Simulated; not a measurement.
# HgSe under changes of volume

One of the cells (24.506 Å³/atom); the others are scaled copies at fixed shape and fractional positions:

```
CELL_PARAMETERS angstrom
0.00000 2.90461 2.90461
2.90461 0.00000 2.90461
2.90461 2.90461 0.00000
ATOMIC_POSITIONS crystal
Hg 0.00000 0.00000 0.00000
Se 0.50000 0.50000 0.50000
```

Measurements of this composition are mostly on another form, of space group No. 216.

| Property | Result |
| --- | --- |
| Program | unnamed code |
| Functional | LDA |
| Potentials or basis | built-in PAW |
| Cutoff | 420 eV (not typed: the program's choice for these potentials) |
| k mesh | 8 × 8 × 8 |
| Occupations | fermi-dirac, width 0.05 eV |
| Spin | no spin polarisation |

```csv
volume (Å³/atom),energy over the lowest point (meV/atom),pressure (GPa)
23.035,0.00,-3.0
23.525,11.17,-4.3
24.015,25.99,-5.4
24.506,43.95,-6.3
24.996,64.65,-7.2
25.486,87.71,-7.9
25.976,?,?
```

What does the run at 25.976 Å³/atom give?

Energy over the lowest point 112.82 meV/atom; pressure -8.5 GPa.

Worked out: A Birch-Murnaghan fit of order 3 (a polynomial in V^(-2/3)) to the other rows has no minimum within the range. It gives 112.83 meV/atom at 25.976 Å³/atom, against the run's 112.82, and -dE/dV = -8.5 GPa, against -8.5.

Energies are extrapolated to zero smearing.

Caveats: the PAW data sets come from PBE, with cores solved anew for the run's functional, which leaves a small shift of forces and pressure.

Timing: 7 timed runs behind this (LDA single point; inputs of 2 atoms) took 0.59 to 0.77 s of wall time each (median 0.66 s), on 2 threads of Intel Xeon 6975P-C (Granite Rapids). Launch command: `dft run input.yaml --threads 2 --pin off --max-ram 5632MiB --backend cpu --events-out ev --progress --plain --runs-dir out`. The hosts were shared, so the times are rough. The program was a development build.
